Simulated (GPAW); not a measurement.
# Al2O3 (P-3m1) in GPAW: a series of runs

One crystal, Al2O3, is run at these levels: PBE; tasks: relaxation of cell and atoms.

Everything below comes from runs of GPAW 26.7.0. Logs are shortened: lines on timing, memory, paths and dates and some standing lists are left out, and cuts for length are marked. The log counts tension as positive stress, the text compression.

## Step 1: The structure

Symmetry: P-3m1, No. 164, trigonal system. Conventional cell: a = 3.017 Å, b = 3.017 Å, c = 7.575 Å, α = 90.00°, β = 90.00°, γ = 120.00°. Al (site symmetry 3m) has 4 O at 1.68 to 1.84 Å as nearest neighbours. O (site symmetry -3m) has 2 Al at 1.68 Å as nearest neighbours. O (site symmetry 3m) is surrounded by 3 Al at 1.84 Å.

Measurements of this composition are mostly on another form, of space group No. 167.

## Step 2: Relaxation of cell and atoms, PBE, target pressure 10 GPa, at which the enthalpy is minimised

run.py

```python
from ase.filters import FrechetCellFilter
from ase.io import read, write
from ase.optimize import BFGS
from ase.units import GPa
from gpaw import GPAW, PW

atoms = read('POSCAR')

calc = GPAW(mode=PW(800),
            xc='PBE',
            kpts={'size': (7, 7, 3), 'gamma': True},
            occupations={'name': 'fermi-dirac', 'width': 0.05},
            nbands=24,
            convergence={'density': 1e-05, 'forces': 0.0001},
            maxiter=150,
            txt='gpaw.txt')
atoms.calc = calc
opt = BFGS(FrechetCellFilter(atoms, scalar_pressure=10 * GPa), trajectory='relax.traj', logfile='-')
done = opt.run(fmax=0.02, steps=60)
calc.write('gs.gpw')
write('result.traj', atoms)
print('Converged:', done)
print('Cell:', atoms.cell.cellpar().round(4))
print('Volume:', round(atoms.get_volume(), 4))
print(atoms.get_scaled_positions().round(5))
```

POSCAR

```
Al2O3
1.0
    3.0174825440      0.0000000000      0.0000000000
   -1.5087412720      2.6132165386      0.0000000000
    0.0000000000      0.0000000000      7.5746360022
Al O
2 3
Direct
    0.0000000000      0.0000000000      0.7220490000
    0.0000000000      0.0000000000      0.2779510000
    0.0000000000      0.0000000000      0.5000000000
    0.6666666667      0.3333333333      0.8005460000
    0.3333333333      0.6666666667      0.1994540000
```

Potentials or basis: GPAW PAW data sets (gpaw-data 1.2.1), pw.

Command:

```sh
OMP_NUM_THREADS=1 python run.py
```

gpaw.txt:

```text
__  _  _
 | _ |_)|_||  |
 |__||  | ||/\| - 26.7.0

Input parameters:
  mode=PW(ecut=800.0),
  convergence={'density': 1e-05, 'forces': 0.0001},
  kpts=MonkhorstPack(size=(7, 7, 3), gamma=True),
  maxiter=150,
  nbands=24,
  occupations=Occupations(name='fermi-dirac', width=0.05),
  xc=XC(name='PBE')

Diagonalizing LCAO Hamiltonian
Converting LCAO to pw mode

            O
       Al

       O

       AlO

Atoms  # Å, Bohr magnetons
|   | symbol |         x |        y |        z |    initial magnetic moments |
|---|--------|-----------|----------|----------|-----------------------------|
| 0 |     Al |  0.000000 | 0.000000 | 5.469258 | ( 0.0000,  0.0000,  0.0000) |
| 1 |     Al |  0.000000 | 0.000000 | 2.105378 | ( 0.0000,  0.0000,  0.0000) |
| 2 |      O |  0.000000 | 0.000000 | 3.787318 | ( 0.0000,  0.0000,  0.0000) |
| 3 |      O |  1.508741 | 0.871072 | 6.063845 | ( 0.0000,  0.0000,  0.0000) |
| 4 |      O | -0.000000 | 1.742144 | 1.510791 | ( 0.0000,  0.0000,  0.0000) |

Unit cell  # Å
| periodic |         x |        y |        z |  lengths |     angles |
|----------|-----------|----------|----------|----------|------------|
|      yes |  3.017483 | 0.000000 | 0.000000 | 3.017483 |  90.000000 |
|      yes | -1.508741 | 2.613217 | 0.000000 | 3.017483 |  90.000000 |
|      yes |  0.000000 | 0.000000 | 7.574636 | 7.574636 | 120.000000 |

Number of symmetries: 12
Symmetry operations  # r_c * U_cc + t_c -> r_c
|    | kind |            matrix            |
|----|------|------------------------------|
|  0 |  σ   |  1, 1, 0,  0,-1, 0,  0, 0, 1 |
|  1 |  S6  |  1, 1, 0, -1, 0, 0,  0, 0,-1 |
|  2 |  E   |  1, 0, 0,  0, 1, 0,  0, 0, 1 |
|  3 |  C2  |  1, 0, 0, -1,-1, 0,  0, 0,-1 |
|  4 |  C2  |  0, 1, 0,  1, 0, 0,  0, 0,-1 |
|  5 |  C3  |  0, 1, 0, -1,-1, 0,  0, 0, 1 |
|  6 |  S6  |  0,-1, 0,  1, 1, 0,  0, 0,-1 |
|  7 |  σ   |  0,-1, 0, -1, 0, 0,  0, 0, 1 |
|  8 |  σ   | -1, 0, 0,  1, 1, 0,  0, 0, 1 |
[... 136 lines left out ...]
SCF iterations
|iter     | |      energy | eigst |  dens |force |
|---------|-|-------------|-------|-------|------|
|iter:   1| |  -41.394233 | -0.11 |       |      |
|iter:   2| |  -40.121858 | -1.91 | -0.66 |      |
|iter:   3| |  -36.548497 | -0.87 | -0.71 |      |
|iter:   4| |  -36.582538 | -2.87 | -1.27 |      |
|iter:   5| |  -36.608803 | -3.18 | -1.55 |      |
|iter:   6| |  -36.606464 | -3.81 | -2.23 |      |
|iter:   7| |  -36.606588c| -5.38 | -2.78 |      |
|iter:   8| |  -36.606620c| -6.23 | -3.16 |      |
|iter:   9| |  -36.606621c| -7.62c| -3.98 |      |
|iter:  10| |  -36.606621c| -7.42c| -4.58 |      |
|iter:  11| |  -36.606621c| -8.32c| -5.25c|      |
|iter:  12| |  -36.606621c| -9.52c| -5.95c|-3.70 |
|iter:  13| |  -36.606621c|-10.60c| -6.61c|-4.74c|

Converged in 13 steps
Energy contributions relative to reference atoms: (reference = -19329.403433)

Energy contributions:
  Kinetic:          41.567215
  Coulomb:         -39.179910
  Zero:              0.687448
  External:          0.000000
  Xc:              -39.681374
  Entropy:          -0.000000
  Spinorbit:         0.000000
  ----------------------------
  Free energy:     -36.606621
  Extrapolated:    -36.606621
[... 224 lines left out ...]
SCF iterations
|iter     | |      energy | eigst |  dens |force |
|---------|-|-------------|-------|-------|------|
|iter:   1| |  -36.606286 | -2.46 |       |      |
|iter:   2| |  -36.605095 | -5.05 | -2.24 |      |
|iter:   3| |  -36.602471c| -3.65 | -2.30 |      |
|iter:   4| |  -36.602714c| -6.02 | -3.10 |      |
|iter:   5| |  -36.602809c| -6.61 | -3.40 |      |
|iter:   6| |  -36.602816c| -7.20 | -3.95 |      |
|iter:   7| |  -36.602816c| -8.30c| -4.41 |      |
|iter:   8| |  -36.602817c| -8.06c| -4.95 |      |
|iter:   9| |  -36.602817c| -9.06c| -5.87c|      |
|iter:  10| |  -36.602817c| -9.94c| -6.37c|-4.11c|

Converged in 10 steps
Energy contributions relative to reference atoms: (reference = -19329.403433)

Energy contributions:
  Kinetic:          42.750998
  Coulomb:         -40.124058
  Zero:              0.686489
  External:          0.000000
  Xc:              -39.916246
  Entropy:          -0.000000
  Spinorbit:         0.000000
  ----------------------------
  Free energy:     -36.602817
  Extrapolated:    -36.602817
[... 224 lines left out ...]
SCF iterations
|iter     | |      energy | eigst |  dens |force |
|---------|-|-------------|-------|-------|------|
|iter:   1| |  -37.153673 | -0.32 |       |      |
|iter:   2| |  -36.986927 | -3.05 | -1.22 |      |
|iter:   3| |  -36.493683 | -1.66 | -1.28 |      |
|iter:   4| |  -36.492022 | -3.41 | -2.14 |      |
|iter:   5| |  -36.492697c| -4.48 | -2.52 |      |
|iter:   6| |  -36.492868c| -4.93 | -2.85 |      |
|iter:   7| |  -36.492909c| -6.22 | -3.34 |      |
|iter:   8| |  -36.492913c| -7.10 | -3.97 |      |
|iter:   9| |  -36.492913c| -7.97c| -4.76 |      |
|iter:  10| |  -36.492913c| -8.44c| -5.23c|      |
|iter:  11| |  -36.492913c| -9.43c| -6.21c|-4.20c|

[... 71 lines left out ...]
|  5 |  C3  |  0, 1, 0, -1,-1, 0,  0, 0, 1 |
|  6 |  S6  |  0,-1, 0,  1, 1, 0,  0, 0,-1 |
|  7 |  σ   |  0,-1, 0, -1, 0, 0,  0, 0, 1 |
|  8 |  σ   | -1, 0, 0,  1, 1, 0,  0, 0, 1 |
[... 138 lines left out ...]
|---------|-|-------------|-------|-------|------|
|iter:   1| |  -51.782872 | +0.78 |       |      |
|iter:   2| |  -43.773481 | -1.60 | -0.51 |      |
|iter:   3| |  -40.785516 | -1.81 | -0.80 |      |
|iter:   4| |  -37.341789 | -1.20 | -0.95 |      |
|iter:   5| |  -36.484623 | -1.33 | -1.29 |      |
|iter:   6| |  -36.462066 | -3.09 | -1.65 |      |
|iter:   7| |  -36.455633 | -3.55 | -1.89 |      |
|iter:   8| |  -36.452263c| -4.58 | -2.26 |      |
|iter:   9| |  -36.450580c| -5.05 | -2.60 |      |
|iter:  10| |  -36.449657c| -5.23 | -2.74 |      |
|iter:  11| |  -36.449401c| -5.84 | -3.00 |      |
|iter:  12| |  -36.449208c| -5.36 | -3.20 |      |
|iter:  13| |  -36.449208c| -7.39 | -4.53 |      |
|iter:  14| |  -36.449208c| -8.42c| -5.14c|      |
|iter:  15| |  -36.449208c| -9.42c| -5.87c|-3.83 |
|iter:  16| |  -36.449208c|-10.49c| -6.49c|-4.41c|

Converged in 16 steps
Energy contributions relative to reference atoms: (reference = -19329.403433)

Energy contributions:
  Kinetic:          51.968483
  Coulomb:         -47.428060
  Zero:              0.678270
  External:          0.000000
  Xc:              -41.667901
  Entropy:          -0.000000
  Spinorbit:         0.000000
  ----------------------------
  Free energy:     -36.449208
  Extrapolated:    -36.449208
[... 56 lines left out ...]
       Al

Atoms  # Å, Bohr magnetons
|   | symbol |         x |        y |        z |    initial magnetic moments |
|---|--------|-----------|----------|----------|-----------------------------|
| 0 |     Al |  0.000000 | 0.000000 | 5.362222 | ( 0.0000,  0.0000,  0.0000) |
| 1 |     Al |  0.000000 | 0.000000 | 2.004740 | ( 0.0000,  0.0000,  0.0000) |
| 2 |      O | -0.000000 | 0.000000 | 3.683481 | ( 0.0000,  0.0000,  0.0000) |
| 3 |      O |  1.467957 | 0.847525 | 5.996328 | ( 0.0000,  0.0000,  0.0000) |
| 4 |      O | -0.000000 | 1.695051 | 1.370633 | ( 0.0000,  0.0000,  0.0000) |
[... 157 lines left out ...]
SCF iterations
|iter     | |      energy | eigst |  dens |force |
|---------|-|-------------|-------|-------|------|
|iter:   1| |  -36.506241 | -1.55 |       |      |
|iter:   2| |  -36.493577 | -4.45 | -1.88 |      |
|iter:   3| |  -36.448775 | -2.77 | -1.94 |      |
|iter:   4| |  -36.448467 | -4.39 | -2.70 |      |
|iter:   5| |  -36.448455c| -5.77 | -3.16 |      |
|iter:   6| |  -36.448460c| -6.23 | -3.38 |      |
|iter:   7| |  -36.448460c| -7.70c| -4.11 |      |
|iter:   8| |  -36.448460c| -7.56c| -4.63 |      |
|iter:   9| |  -36.448460c| -8.70c| -5.44c|      |
|iter:  10| |  -36.448460c| -9.72c| -5.91c|-3.95 |
|iter:  11| |  -36.448460c|-10.76c| -6.76c|-4.46c|

Converged in 11 steps
Energy contributions relative to reference atoms: (reference = -19329.403433)

Energy contributions:
  Kinetic:          51.745353
  Coulomb:         -47.243148
  Zero:              0.678371
  External:          0.000000
  Xc:              -41.629036
  Entropy:          -0.000000
  Spinorbit:         0.000000
  ----------------------------
  Free energy:     -36.448460
  Extrapolated:    -36.448460
[... 225 lines left out ...]
|---------|-|-------------|-------|-------|------|
|iter:   1| |  -64.424949 | +0.99 |       |      |
|iter:   2| |  -48.472073 | -1.37 | -0.40 |      |
|iter:   3| |  -41.671874 | -1.34 | -0.62 |      |
|iter:   4| |  -37.397154 | -1.07 | -0.87 |      |
|iter:   5| |  -36.441099 | -1.31 | -1.23 |      |
|iter:   6| |  -36.407718 | -2.89 | -1.58 |      |
|iter:   7| |  -36.402779 | -3.36 | -1.86 |      |
|iter:   8| |  -36.401177c| -4.67 | -2.30 |      |
|iter:   9| |  -36.400193c| -4.98 | -2.67 |      |
|iter:  10| |  -36.399743c| -5.47 | -2.88 |      |
|iter:  11| |  -36.399615c| -5.99 | -3.19 |      |
|iter:  12| |  -36.399568c| -6.25 | -3.47 |      |
|iter:  13| |  -36.399563c| -6.98 | -4.04 |      |
|iter:  14| |  -36.399563c| -8.24c| -5.33c|      |
|iter:  15| |  -36.399563c| -9.18c| -5.75c|-3.82 |
|iter:  16| |  -36.399563c|-10.15c| -6.81c|-5.30c|

Converged in 16 steps
Energy contributions relative to reference atoms: (reference = -19329.403433)

Energy contributions:
  Kinetic:          49.874240
  Coulomb:         -45.596788
  Zero:              0.679413
  External:          0.000000
  Xc:              -41.356428
  Entropy:          -0.000000
  Spinorbit:         0.000000
  ----------------------------
  Free energy:     -36.399563
  Extrapolated:    -36.399563
[... 223 lines left out ...]
SCF iterations
|iter     | |      energy | eigst |  dens |force |
|---------|-|-------------|-------|-------|------|
|iter:   1| |  -36.415943 | -1.74 |       |      |
|iter:   2| |  -36.415191 | -4.41 | -2.10 |      |
|iter:   3| |  -36.410085c| -3.84 | -2.12 |      |
|iter:   4| |  -36.409895c| -4.68 | -2.73 |      |
|iter:   5| |  -36.409837c| -5.51 | -3.19 |      |
|iter:   6| |  -36.409837c| -6.79 | -3.58 |      |
|iter:   7| |  -36.409837c| -8.00c| -4.13 |      |
|iter:   8| |  -36.409837c| -7.77c| -4.72 |      |
|iter:   9| |  -36.409837c| -8.41c| -5.12c|      |
|iter:  10| |  -36.409837c| -9.71c| -6.05c|-5.06c|

Converged in 10 steps
Energy contributions relative to reference atoms: (reference = -19329.403433)

Energy contributions:
  Kinetic:          50.091399
  Coulomb:         -45.768938
  Zero:              0.679701
  External:          0.000000
  Xc:              -41.411999
  Entropy:          -0.000000
  Spinorbit:         0.000000
  ----------------------------
  Free energy:     -36.409837
  Extrapolated:    -36.409837
[... 541 lines left out ...]
Forces  # eV/Ang
|        x |        y |        z |
|----------|----------|----------|
| -0.00000 |  0.00000 | -0.00803 |  # Al   0
|  0.00000 | -0.00000 |  0.00803 |  # Al   1
|  0.00000 |  0.00000 |  0.00000 |  # O    2
|  0.00000 | -0.00000 |  0.00407 |  # O    3
| -0.00000 |  0.00000 | -0.00407 |  # O    4

# Writing to gs.gpw (mode='')
```

Wall time 3.2 min (1 thread of Arm Neoverse V2, shared host); peak memory 0.25 GiB.

What came out:

```yaml
Free_energy: -36.4061 eV
Relaxed_volume: 10.65 Å³/atom
Relaxed_cell: a = 2.964 Å, b = 2.964 Å, c = 6.999 Å, α = 90.00°, β = 90.00°, γ = 120.00°
Space_group_after_relaxing_to_0.05_Å: P-3m1 (No. 164)
Energy_change_on_relaxing_the_enthalpy_is_what_falls: +40.1 meV/atom
Ionic_steps: 10
Pressure_after_relaxing: 10.0 GPa
Largest_force_after_relaxing: 0.008 eV/Å
Band_gap_on_the_k_mesh: 2.56 eV, direct
```

Forces in eV/Å, atoms in the order of the input:
```
Al   0.000  0.000 -0.008
Al   0.000  0.000  0.008
O    0.000  0.000  0.000
O    0.000  0.000  0.004
O    0.000  0.000 -0.004
```

Step by step:
```tsv
step	energy change (eV)	largest force (eV/Å)	pressure (GPa)	volume (Å³)
1	0.0000	0.0507	1.40	59.73
2	0.0038	0.0777	2.27	59.40
3	0.1137	0.5096	10.72	56.47
4	0.1143	0.4572	10.64	56.35
5	0.1574	0.1440	9.85	55.06
6	0.1582	0.1039	9.70	54.99
7	0.2071	0.4028	8.69	53.40
8	0.1968	0.3075	8.87	53.39
9	0.1985	0.0441	9.90	53.29
10	0.2005	0.0080	10.01	53.26
```

Final structure:
```cif
data_structure
_symmetry_space_group_name_H-M 'P 1'
_symmetry_Int_Tables_number 1
_cell_length_a 2.9642
_cell_length_b 2.9642
_cell_length_c 6.9991
_cell_angle_alpha 90.000
_cell_angle_beta 90.000
_cell_angle_gamma 120.000
_cell_volume 53.26
loop_
_atom_site_label
_atom_site_type_symbol
_atom_site_fract_x
_atom_site_fract_y
_atom_site_fract_z
_atom_site_occupancy
Al1 Al 0.00000 0.00000 0.73888 1
Al2 Al 0.00000 0.00000 0.26112 1
O1 O 0.00000 0.00000 0.50000 1
O2 O 0.66667 0.33333 0.82500 1
O3 O 0.33333 0.66667 0.17500 1
```

Levels at points of the mesh, in eV from the valence-band top:
| k point | band 10 | band 11 | band 12 | band 13 | band 14 | band 15 |
| --- | --- | --- | --- | --- | --- | --- |
| (0.00, 0.00, 0.00) | -2.16 | 0.00 | 0.00 | 2.56 | 4.92 | 7.76 |

Caveat: the real-space grid changes only in steps as the cell moves. PBE gaps usually lie below the measured ones, often by a third to a half.

## Step 3: Relaxation of cell and atoms, PBE, target pressure 20 GPa, at which the enthalpy is minimised

run.py: that of step 2 with these lines changed.

```diff
@@ -6,3 +6,3 @@
 
-atoms = read('POSCAR')
+atoms = read('Al2O3.xyz')
 
@@ -17,3 +17,3 @@
 atoms.calc = calc
-opt = BFGS(FrechetCellFilter(atoms, scalar_pressure=10 * GPa), trajectory='relax.traj', logfile='-')
+opt = BFGS(FrechetCellFilter(atoms, scalar_pressure=20 * GPa), trajectory='relax.traj', logfile='-')
 done = opt.run(fmax=0.02, steps=60)
```

Al2O3.xyz

```xyz
5
Lattice="3.0174825440 0.0000000000 0.0000000000 -1.5087412720 2.6132165386 0.0000000000 0.0000000000 0.0000000000 7.5746360022" Properties=species:S:1:pos:R:3 pbc="T T T"
Al     0.0000000000      0.0000000000      5.4692583508
Al     0.0000000000      0.0000000000      2.1053776514
O      0.0000000000      0.0000000000      3.7873180011
O      1.5087412722      0.8710721794      6.0638445530
O     -0.0000000002      1.7421443592      1.5107914492
```

Potentials or basis: GPAW PAW data sets (gpaw-data 1.2.1), pw.

Command:

```sh
OMP_NUM_THREADS=1 python run.py
```

Wall time 3.1 min (1 thread of Arm Neoverse V2, shared host); peak memory 0.28 GiB.

It converged, with:

```yaml
Free_energy: -36.0933 eV
Relaxed_volume: 9.97 Å³/atom
Relaxed_cell: a = 2.919 Å, b = 2.919 Å, c = 6.758 Å, α = 90.00°, β = 90.00°, γ = 120.00°
Space_group_after_relaxing_to_0.05_Å: P-3m1 (No. 164)
Energy_change_on_relaxing_the_enthalpy_is_what_falls: +102.7 meV/atom
Ionic_steps: 10
Pressure_after_relaxing: 20.0 GPa
Largest_force_after_relaxing: 0.009 eV/Å
Band_gap_on_the_k_mesh: 2.84 eV, direct
```

Forces in eV/Å, atoms in the order of the input:
```
Al   0.000  0.000 -0.009
Al   0.000  0.000  0.009
O    0.000  0.000  0.000
O    0.000  0.000  0.004
O    0.000  0.000 -0.004
```

Step by step:
| step | energy change (eV) | largest force (eV/Å) | pressure (GPa) | volume (Å³) |
| --- | --- | --- | --- | --- |
| 1 | 0.0000 | 0.0507 | 1.40 | 59.73 |
| 2 | 0.0108 | 0.1323 | 3.38 | 59.02 |
| 3 | 0.3991 | 1.0847 | 22.09 | 53.55 |
| 4 | 0.3746 | 0.9523 | 21.15 | 53.50 |
| 5 | 0.4798 | 0.1886 | 19.04 | 51.44 |
| 6 | 0.5014 | 0.1505 | 19.41 | 51.17 |
| 7 | 0.6405 | 0.2560 | 22.30 | 49.28 |
| 8 | 0.6090 | 0.1514 | 22.02 | 49.22 |
| 9 | 0.5122 | 0.0368 | 20.11 | 49.88 |
| 10 | 0.5134 | 0.0093 | 20.02 | 49.87 |

Final structure:
```cif
data_structure
_symmetry_space_group_name_H-M 'P 1'
_symmetry_Int_Tables_number 1
_cell_length_a 2.9191
_cell_length_b 2.9191
_cell_length_c 6.7576
_cell_angle_alpha 90.000
_cell_angle_beta 90.000
_cell_angle_gamma 120.000
_cell_volume 49.87
loop_
_atom_site_label
_atom_site_type_symbol
_atom_site_fract_x
_atom_site_fract_y
_atom_site_fract_z
_atom_site_occupancy
Al1 Al 0.00000 0.00000 0.74552 1
Al2 Al 0.00000 0.00000 0.25448 1
O1 O 0.00000 0.00000 0.50000 1
O2 O 0.66667 0.33333 0.83514 1
O3 O 0.33333 0.66667 0.16486 1
```

Levels at points of the mesh, in eV from the valence-band top:
```
           k point  band 9  band 10  band 11  band 12  band 13  band 14  band 15  band 16
(0.00, 0.00, 0.00)   -3.88    -2.09     0.00     0.00     2.84     5.35     8.01    11.08
```

Caveat: the real-space grid changes only in steps as the cell moves; the volume moved by over 15 % at a fixed basis, so the end points are rough.

## Step 4: Relaxation of cell and atoms, PBE, target pressure 30 GPa, at which the enthalpy is minimised

run.py: that of step 3 with these lines changed.

```diff
@@ -17,3 +17,3 @@
 atoms.calc = calc
-opt = BFGS(FrechetCellFilter(atoms, scalar_pressure=20 * GPa), trajectory='relax.traj', logfile='-')
+opt = BFGS(FrechetCellFilter(atoms, scalar_pressure=30 * GPa), trajectory='relax.traj', logfile='-')
 done = opt.run(fmax=0.02, steps=60)
```

Al2O3.xyz is that of step 3.

Command:

```sh
OMP_NUM_THREADS=1 python run.py
```

It took 4 min on 1 thread of Arm Neoverse V2, shared host; peak memory 0.31 GiB.

Results (log left out):

```yaml
Free_energy: -35.7301 eV
Relaxed_volume: 9.51 Å³/atom
Relaxed_cell: a = 2.881 Å, b = 2.881 Å, c = 6.612 Å, α = 90.00°, β = 90.00°, γ = 120.00°
Space_group_after_relaxing_to_0.05_Å: P-3m1 (No. 164)
Energy_change_on_relaxing_the_enthalpy_is_what_falls: +175.3 meV/atom
Ionic_steps: 13
Pressure_after_relaxing: 30.0 GPa
Band_gap_on_the_k_mesh: 3.09 eV, direct
```

Forces in eV/Å, atoms in the order of the input:
```
Al   0.000  0.000  0.002
Al   0.000  0.000 -0.002
O    0.000  0.000  0.000
O    0.000  0.000  0.000
O    0.000  0.000  0.000
```

Stress tensor (GPa, compression positive):
```
29.96  0.00  0.00
 0.00 29.96  0.00
 0.00  0.00 30.07
```

Step by step:
```tsv
step	energy change (eV)	largest force (eV/Å)	pressure (GPa)	volume (Å³)
1	0.0000	0.0507	1.40	59.73
2	0.0204	0.1906	4.53	58.65
3	0.6109	1.4014	28.64	52.17
4	0.7380	1.4430	32.08	51.11
5	1.0607	0.9003	38.03	48.23
6	1.0907	0.2959	35.29	47.63
7	0.9832	0.2372	30.51	47.97
8	0.8714	0.4441	26.77	48.36
9	0.7684	0.5828	23.68	48.58
10	0.7546	0.5035	23.99	48.35
11	0.8099	0.2151	27.07	47.92
12	0.8648	0.0253	29.55	47.60
13	0.8765	0.0024	30.00	47.53
```

Final structure:
```
Al O
1.0
     2.88108    0.00000    0.00000
    -1.44054    2.49508    0.00000
     0.00000    0.00000    6.61248
Al O
2 3
Cartesian
  0.0000 0.0000 4.9537
  0.0000 0.0000 1.6588
  0.0000 0.0000 3.3062
  1.4405 0.8317 5.5618
  0.0000 1.6634 1.0506
```

Levels at points of the mesh, in eV from the valence-band top:
```
           k point  band 9  band 10  band 11  band 12  band 13  band 14  band 15  band 16
(0.00, 0.00, 0.00)   -3.93    -2.06     0.00     0.00     3.09     5.69     8.22    11.22
```

Caveat: the real-space grid changes only in steps as the cell moves; the volume moved by over 15 % at a fixed basis, so the end points are rough.

## Step 5: Summary

```csv
cell,target pressure,gap on the mesh (eV),pressure (GPa),largest force (eV/Å)
relaxed to 10 GPa,10 GPa,2.56,10.0,0.01
relaxed to 20 GPa,20 GPa,2.84,20.0,0.01
relaxed to 30 GPa,30 GPa,3.09,30.0,-
```

Alike in all rows: task relaxation of cell and atoms; level PBE; potentials or basis GPAW PAW data sets (gpaw-data 1.2.1), pw; no spin polarisation; k mesh 7 × 7 × 3; cutoff (eV) 800; smearing fermi-dirac 0.05 eV.

Caveats: the real-space grid changes only in steps as the cell moves; the volume moved by over 15 % at a fixed basis, so the end points are rough (some runs).

Absolute energies hang on the potentials; compare differences alone.
